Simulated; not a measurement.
# CsHgF3: Wannier functions and tight-binding models, part 3 of 3

Aim: build maximally localised Wannier functions for CsHgF3 from several sets of trial orbitals, and check spreads and centres, and how well the models interpolate the bands. Plan: PBE, anion s p, 4×4×4; PBE, anion s p, 6×6×6; PBE, anion p, 4×4×4; PBE, metal d and anion p, 4×4×4; PBE, metal d, 4×4×4; r2SCAN, anion s p, 4×4×4; r2SCAN, metal d and anion p, 4×4×4 (level, trial orbitals, Wannier mesh).

Plane waves, PAW; no spin-orbit coupling unless a run is so named. The steps go on from the part before.

## Step 7: r2SCAN, anion s p, 4×4×4

Contents of input.yaml:

```yaml
crystal:
  lattice:
    - [4.585370176, 0.0, 0.0]
    - [0.0, 4.585370176, 0.0]
    - [0.0, 0.0, 4.585370176]
  atoms:
    - { symbol: Cs, position: [0.0, 0.0, 0.0] }
    - { symbol: Hg, position: [0.5, 0.5, 0.5] }
    - { symbol: F, position: [0.0, 0.5, 0.5] }
    - { symbol: F, position: [0.5, 0.0, 0.5] }
    - { symbol: F, position: [0.5, 0.5, 0.0] }
kpoints:
  mp_grid: { grid: [4, 4, 4] }
  band_path:
    path:
      - [[0.0, 0.0, 0.0], [-6.363364760364e-53, 0.5, 3.500135340717e-36], [0.5, 0.5, -1.916324099043e-34], [0.0, 0.0, 0.0], [0.5, 0.5, 0.5], [-6.363364760364e-53, 0.5, 3.500135340717e-36]]
      - [[0.5, 0.5, 0.5], [0.5, 0.5, -1.916324099043e-34]]
    npoints: 10
hamiltonian:
  xc: r2scan
scf:
  occupations: { method: fixed }
  n_extra_bands: 6
output:
  forces: false
  stress: false
  eigenvalues: true
  wannier:
    kmesh: [4, 4, 4]
    projections: [{ species: F, l: s, shell: 2 }, { species: F, l: p, shell: 2 }]
    minimise: true
    write_hr: true
    conv_tol: 1.0e-08
    max_iter: 3000
```

Command:

```console
$ dft run input.yaml --threads 2 --pin off --max-ram 20275MiB --backend cpu --events-out ev --progress --plain --runs-dir out
```

What it wrote:

```text
scf.n_extra_bands = 6 over 25 filled bands (N_el = 50.0): the run solves 31 bands
Engine: dft, x86_64-unknown-linux-gnu
Pseudopotentials: kind: paw
Pseudopotential: Cs, paw, valence charge 9, recommended cutoff 500 eV (meta_gga), Cs.paw
Pseudopotential: Hg, paw, valence charge 20, recommended cutoff 500 eV (meta_gga), Hg.paw
Pseudopotential: F, paw, valence charge 7, recommended cutoff 500 eV (meta_gga), F.paw
Functional definition: r2SCAN
  parameter k0 = 0.174
  parameter k1 = 0.065
  parameter a1 = 4.9479
  exchange = r2scan_x(k0 = k0, k1 = k1, a1 = a1)
  correlation = r2scan_c
Crystal: 5 atoms, lattice volume = 96.410 Å³
Basis set: ecut = 500 eV, 2469 PW (Γ), exchange–correlation on 144×144×144 points (64 copies of the dense FFT grid, shifted against one another)
Bands: 31, of which v1, the nominal top of the filled ones, is band 25 counted from 1 (24 counted from 0)
Symmetry: 48 space group operations
Space group: Pm-3m (ITA 221), of the structure as read, at distance tolerance 4.6e-5 Å
k-points: 10 of 64
Non-local potential: Cs, projectors of the file, l = 0: 3, l = 1: 2, l = 2: 2, l = 3: 2
Non-local potential: Hg, projectors of the file, l = 0: 3, l = 1: 2, l = 2: 2, l = 3: 1
Non-local potential: F, projectors of the file, l = 0: 2, l = 1: 2, l = 2: 1
PAW form: soft (Blöchl's): semilocal exchange-correlation on the pseudo side does not see the compensation charge
PAW frozen core: Cs, regenerated for the run's functional (the file was generated under x = pbe(κ = 0.804, μ = 0.2195149727645171), c = pbe(β = 0.06672455060314922))
PAW frozen core: Hg, regenerated for the run's functional (the file was generated under x = pbe(κ = 0.804, μ = 0.2195149727645171), c = pbe(β = 0.06672455060314922))
PAW frozen core: F, regenerated for the run's functional (the file was generated under x = pbe(κ = 0.804, μ = 0.2195149727645171), c = pbe(β = 0.06672455060314922))
PAW one-centre angular grid: Cs, 302 points (default); XC on 160 Gauss nodes
PAW one-centre angular grid: Hg, 590 points (default); XC on 160 Gauss nodes
PAW one-centre angular grid: F, 302 points (default); XC on 160 Gauss nodes
Initial density: superposition of atomic densities (neutral atoms: chi_scale 0, normalization atom), corrected by the library's trained network
Initial wavefunctions: pseudopotential atomic-orbital guess
Functional: x = r2scan, c = r2scan; τ floored in thin density (d = 2e-4 eV/Å³)
SCF iter   1: F=—  HF=-21945.278223 eV  |F-HF|=—  |Δ(HF+E_count)|=         —  Δρ=1.01e-2  dr2=7.85e-2  dr2_τ=1.32e-1  ethr=1.77e-3  ⟨swp⟩=4.8  Hψ=1105  notcnv=0  defer=37
preconditioner: auto → Resta (q_TF=auto, 2.445 Å⁻¹)  ε∞=3.5  [insulator: Δε(μ)=1.339 eV  Ē_g=15.412 eV  n_scr=26 (ndim 8)  ℏωp=24.5 eV  f_vac=0.068  ε∞_Penn≈3.5]
SCF iter   2: F=—  HF=-21945.328156 eV  |F-HF|=—  |Δ(HF+E_count)|=   4.99e-2  Δρ=4.56e-3  dr2=9.06e-3  dr2_τ=2.45e-3  ethr=1.57e-4  ⟨swp⟩=2.0  Hψ=630  notcnv=0  defer=34
SCF iter   3: F=—  HF=-21945.327259 eV  |F-HF|=—  |Δ(HF+E_count)|=   8.97e-4  Δρ=1.76e-3  dr2=2.05e-3  dr2_τ=3.04e-4  ethr=1.81e-5  ⟨swp⟩=3.2  Hψ=491  notcnv=0  defer=36
SCF iter   4: F=—  HF=-21945.326846 eV  |F-HF|=—  |Δ(HF+E_count)|=   4.13e-4  Δρ=3.59e-4  dr2=6.03e-5  dr2_τ=1.76e-5  ethr=4.11e-6  ⟨swp⟩=2.2  Hψ=489  notcnv=0  defer=36
SCF iter   5: F=—  HF=-21945.326872 eV  |F-HF|=—  |Δ(HF+E_count)|=   2.52e-5  Δρ=7.90e-5  dr2=4.21e-6  dr2_τ=7.65e-7  ethr=1.21e-7  ⟨swp⟩=2.0  Hψ=452  notcnv=0  defer=33
SCF iter   6: F=-21945.326876 eV  HF=-21945.326876 eV  |F-HF|=1.39e-7  |Δ(HF+E_count)|=   4.41e-6  Δρ=1.20e-5  dr2=9.98e-8  dr2_τ=1.43e-8  ethr=2.00e-10  ⟨swp⟩=8.6  Hψ=1597  notcnv=0
SCF 1 converged in 6 iterations: F = -21945.326876 eV  dr2 = 9.98e-8
NSCF: frozen V_eff on 62 k-points
NSCF: frozen V_eff on 13 k-points
the Wannier pass solved 13 of the 64 points of its mesh, and has the states at the others by symmetry: states obtained by the crystal's operations at points that were solved too leave a residual of 3.97e-13 eV (read by the count's bands and the next), within 4.17e-6 eV
SCF converged after 6 iterations
Free energy (F): -21945.326876 eV
Harris-Foulkes:  -21945.326876 eV  (|F-HF|=1.39e-7)
Internal energy: -21945.326876 eV  (E = F + TS)
E sigma→0 (E₀):  -21945.326876 eV
Fermi energy:    5.154523 eV
--- Per-component energies (eV) ---
  E_band       = -650.451389
  E_kinetic    = 1367.460228
  E_local      = -5796.438345  (includes V_loc(G=0)·N_el)
  E_nonlocal   = 327.203760
  E_hartree    = 2429.701673
  E_xc         = -606.928823
  E_vxc        = -772.999698  (∫ρ·V_xc dr)
  E_paw        = -15673.881793  (= ΣΔE_a)
  E_vpaw       = -686.693881  (= ΣTr[D̂ρ^β])
  E_aug_tail   = 0.003637  (compensation charges beyond the density's cutoff)
  E_vtau       = 51.614429  (kinetic-family band-sum trace: ∫τ·v_τ [+ j·A + Jᵃ·Aᵃ] dr)
  E_ewald      = -3992.253990
  E_core_change = -0.193223  (= ΣΔE_core)
  E_smearing   = -0.000000  (= −TS)
  E_closure    = 0.000000  (closes the sum)
  Σ components = -21945.326876   (vs F -21945.326876, Δ=0.00e0)
--- Band table (eV; the first three rows and the last of 10) ---
  k-point 0: bands = ["-109.2892", "-57.2350", "-57.2350", "-57.2350", "-17.4760", "-17.2222", "-17.2222", "-14.3981", "-1.0441", "-1.0441", "-1.0441", "0.6755", "0.6755", "0.6755", "1.1849", "1.1849", "1.5112", "1.5112", "1.5112", "2.6706", "2.6706", "2.6706", "2.9358", "2.9358", "2.9358", "6.3807", "12.2646", "12.2646", "13.8484", "15.1094", "15.1094"]
  k-point 1: bands = ["-109.2892", "-57.2351", "-57.2350", "-57.2350", "-17.4280", "-17.2259", "-17.2213", "-14.4090", "-1.1075", "-1.0050", "-1.0050", "-0.2782", "0.5802", "0.5802", "0.6780", "1.1860", "1.4757", "1.4757", "2.4404", "2.6118", "2.7025", "2.7025", "2.9484", "3.0087", "3.0087", "7.4818", "12.6103", "12.6329", "14.1957", "14.6266", "14.6266"]
  k-point 2: bands = ["-109.2892", "-57.2352", "-57.2349", "-57.2349", "-17.3709", "-17.2383", "-17.2205", "-14.4199", "-1.2766", "-0.9684", "-0.9684", "-0.8367", "0.5182", "0.5182", "0.6804", "1.1872", "1.4171", "1.4171", "2.3137", "2.5545", "2.6539", "2.6539", "3.1571", "3.1571", "3.2528", "8.8654", "12.1241", "12.9974", "14.3242", "14.3242", "15.2215"]
  k-point 9: bands = ["-109.2892", "-57.2351", "-57.2351", "-57.2351", "-17.2217", "-17.2217", "-17.2217", "-14.3962", "-1.5792", "-1.5792", "-1.5792", "-1.1447", "-1.1447", "-0.7079", "0.4802", "0.4802", "0.4802", "3.0196", "3.0196", "3.0196", "3.3534", "3.3534", "3.3534", "5.1545", "5.1545", "11.2492", "11.9066", "11.9066", "11.9066", "16.7361", "16.7361"]
Wannier search: line search 1 of at most 3000: gauge-dependent spread (as the search counts it) 1.7730401 Å², largest recent change 1.1e-1 Å² and fall left 8.0e-5 Å² against conv_tol 1.0e-8 Å², 0 stops escaped
Wannier search: line search 100 of at most 3000: gauge-dependent spread (as the search counts it) 1.0432766 Å², largest recent change 6.4e-8 Å² and fall left 1.6e-9 Å² against conv_tol 1.0e-8 Å², 1 stop escaped
WARN: <dir> 74 periodic images of 74 elements of H(R) lie 4.88e-4 to 1.95e-3 Å beyond their element's nearest image, near the 9.77e-4 Å window within which an element is shared among its images; whether they share it moves the interpolated H(k) by 6.4e-3 eV (Frobenius norm, root mean square over the Brillouin zone); at the model's own mesh points H(k) does not change
```

It took 5.9 s on 2 threads of AMD EPYC 7R13 (Zen 3), shared host; peak memory 0.73 GiB.

wannier.win names the bands that the functions span: 5-7, combinations of 9-25 (counted from 1; 25 are filled). Combinations are drawn from entangled bands, so such a model needn't follow any one band.

The head of wannier.spreads.toml:

```toml
omega_i_ang2 = 13.549883415900965
omega_d_ang2 = 0.0008414360147920457
omega_od_ang2 = 1.0424342476901656
omega_total_ang2 = 14.593159099605922
least_projectability = 0.7115451034609702
b_vectors_match_mmn = true
n_iter = 108
converged = true
rejected_fitted_steps = 1
```

The functions (centres in Å, on-site energies from the top of the filled bands):

| n | x | y | z | spread (Å²) | on-site (eV) | nearest atoms | distance (Å) |
| --- | --- | --- | --- | --- | --- | --- | --- |
| 1 | 0.072 | 2.039 | 2.369 | 1.002 | -7.945 | F3 | 0.27 |
| 2 | 2.038 | 0.072 | 2.365 | 1.002 | -7.943 | F4 | 0.27 |
| 3 | 2.363 | 2.037 | 0.072 | 1.002 | -7.942 | F5 | 0.27 |
| 4 | 0.071 | 2.351 | 2.034 | 1.002 | -7.938 | F3 | 0.27 |
| 5 | -0.226 | 2.294 | 2.294 | 1.855 | -6.078 | F3 | 0.23 |
| 6 | 0.075 | 2.486 | 2.472 | 1.005 | -7.980 | F3 | 0.27 |
| 7 | 2.356 | 0.071 | 2.035 | 1.002 | -7.940 | F4 | 0.27 |
| 8 | 2.483 | 0.075 | 2.476 | 1.005 | -7.980 | F4 | 0.27 |
| 9 | 2.294 | -0.226 | 2.294 | 1.855 | -6.077 | F4 | 0.23 |
| 10 | 2.294 | 2.294 | -0.226 | 1.855 | -6.078 | F5 | 0.23 |
| 11 | 2.477 | 2.482 | 0.075 | 1.005 | -7.980 | F5 | 0.27 |
| 12 | 2.036 | 2.357 | 0.071 | 1.002 | -7.940 | F5 | 0.27 |

Along the path each interpolated band stays within 0.01, 0.01, 0.02, 0.44, 0.89, 0.34, 0.06, 0.05, 0.12, 0.25, 0.59, 0.38 eV of the nearest computed level, from the lowest band up.

## Step 8: r2SCAN, metal d and anion p, 4×4×4

Edit input.yaml of step 7 so:

```diff
@@ -29,3 +29,3 @@
     kmesh: [4, 4, 4]
-    projections: [{ species: F, l: s, shell: 2 }, { species: F, l: p, shell: 2 }]
+    projections: [{ species: Hg, l: d, shell: 5 }, { species: F, l: p, shell: 2 }]
     minimise: true
```

Command:

```console
$ dft run input.yaml --threads 2 --pin off --max-ram 20275MiB --backend cpu --events-out ev --progress --plain --runs-dir out
```

What it wrote (excerpt; [...] marks lines left out):

```text
scf.n_extra_bands = 6 over 25 filled bands (N_el = 50.0): the run solves 31 bands
[...]
[... 5 set-up lines as earlier in the session ...]
[...]
SCF converged after 6 iterations
Free energy (F): -21945.326876 eV
[...]
E sigma→0 (E₀):  -21945.326876 eV
Fermi energy:    5.154523 eV
[...]
--- Band table (eV; the first three rows and the last of 10) ---
[...]
Wannier search: line search 1 of at most 3000: gauge-dependent spread (as the search counts it) 0.3700175 Å², largest recent change 9.0e-2 Å² and fall left 2.8e-5 Å² against conv_tol 1.0e-8 Å², 0 stops escaped
```

Wall time 5.8 s (2 threads of AMD EPYC 7R13 (Zen 3), shared host); peak memory 0.74 GiB.

wannier.win names the bands that the functions span: combinations of 9-25 (counted from 1; 25 are filled). Combinations are drawn from entangled bands, so such a model needn't follow any one band.

The head of wannier.spreads.toml:

```toml
omega_i_ang2 = 14.273710096693172
omega_d_ang2 = 0.000000000000000000000036754244106335116
omega_od_ang2 = 0.36996299265929816
omega_total_ang2 = 14.64367308935247
least_projectability = 0.8182987725336971
b_vectors_match_mmn = true
n_iter = 8
converged = true
rejected_fitted_steps = 0
```

The functions (centres in Å, on-site energies from the top of the filled bands):

| n | x | y | z | spread (Å²) | on-site (eV) | nearest atoms | distance (Å) |
| --- | --- | --- | --- | --- | --- | --- | --- |
| 1 | 2.293 | 2.293 | 2.293 | 0.950 | -3.859 | Hg2 | 0.00 |
| 2 | 2.293 | 2.293 | 2.293 | 1.150 | -4.330 | Hg2 | 0.00 |
| 3 | 2.293 | 2.293 | 2.293 | 1.150 | -4.330 | Hg2 | 0.00 |
| 4 | 2.293 | 2.293 | 2.293 | 0.950 | -3.859 | Hg2 | 0.00 |
| 5 | 2.293 | 2.293 | 2.293 | 1.150 | -4.330 | Hg2 | 0.00 |
| 6 | 0.000 | 2.293 | 2.293 | 0.991 | -2.497 | F3 | 0.00 |
| 7 | 0.000 | 2.293 | 2.293 | 1.115 | -3.715 | F3 | 0.00 |
| 8 | 0.000 | 2.293 | 2.293 | 0.991 | -2.497 | F3 | 0.00 |
| 9 | 2.293 | 0.000 | 2.293 | 0.991 | -2.497 | F4 | 0.00 |
| 10 | 2.293 | 0.000 | 2.293 | 0.991 | -2.497 | F4 | 0.00 |
| 11 | 2.293 | 0.000 | 2.293 | 1.115 | -3.715 | F4 | 0.00 |
| 12 | 2.293 | 2.293 | 0.000 | 1.115 | -3.714 | F5 | 0.00 |
| 13 | 2.293 | 2.293 | 0.000 | 0.991 | -2.497 | F5 | 0.00 |
| 14 | 2.293 | 2.293 | 0.000 | 0.991 | -2.497 | F5 | 0.00 |

Along the path each interpolated band stays within 0.08, 0.01, 0.03, 0.03, 0.02, 0.02, 0.01, 0.01, 0.02, 0.01, 0.01, 0.01 and so on, 0.02 at most for the rest, eV of the nearest computed level, from the lowest band up.

## Step 9: All runs side by side

| run | functions | total spread (Å²) | invariant part (Å²) | mean spread (Å²) | largest miss of a band (eV) | time |
| --- | --- | --- | --- | --- | --- | --- |
| PBE, anion s p, 4×4×4 | 12 | 15.457 | 14.365 | 1.288 | 0.87 | 4 s |
| PBE, anion s p, 6×6×6 | 12 | 18.512 | 17.416 | 1.543 | 0.90 | 5.8 s |
| PBE, anion p, 4×4×4 | 9 | 15.067 | 14.845 | 1.674 | 0.91 | 3 s |
| PBE, metal d and anion p, 4×4×4 | 14 | 15.441 | 15.022 | 1.103 | 0.16 | 3.5 s |
| PBE, metal d, 4×4×4 | 5 | 13.807 | 13.613 | 2.761 | 0.46 | 2.7 s |
| r2SCAN, anion s p, 4×4×4 | 12 | 14.593 | 13.550 | 1.216 | 0.89 | 5.9 s |
| r2SCAN, metal d and anion p, 4×4×4 | 14 | 14.644 | 14.274 | 1.046 | 0.08 | 5.8 s |

## Step 10: Outcome

What follows sums up all 3 parts.

| quantity | value |
| --- | --- |
| total spread, PBE, anion s p, 4×4×4 | 15.46 Å² over 12 functions |
| total spread, PBE, anion s p, 6×6×6 | 18.51 Å² over 12 functions |
| total spread, PBE, anion p, 4×4×4 | 15.07 Å² over 9 functions |
| total spread, PBE, metal d and anion p, 4×4×4 | 15.44 Å² over 14 functions |
| total spread, PBE, metal d, 4×4×4 | 13.81 Å² over 5 functions |
| total spread, r2SCAN, anion s p, 4×4×4 | 14.59 Å² over 12 functions |
| total spread, r2SCAN, metal d and anion p, 4×4×4 | 14.64 Å² over 14 functions |
| centres of the first set | 0.21 to 0.28 Å from the nearest atom |

**Reading.** With PBE, anion s p, 4×4×4 the 12 functions move off the atoms, with a mean spread of 1.29 Å²; 93 % of the total is gauge invariant. The total spread goes from 15.46 Å² on 4×4×4 to 18.51 Å² on 6×6×6: finite differences in k understate it on coarse meshes, while the largest miss of a band goes from 0.87 to 0.90 eV. On one set and mesh the functional gives 15.46 (PBE), 14.59 (r2SCAN) Å².
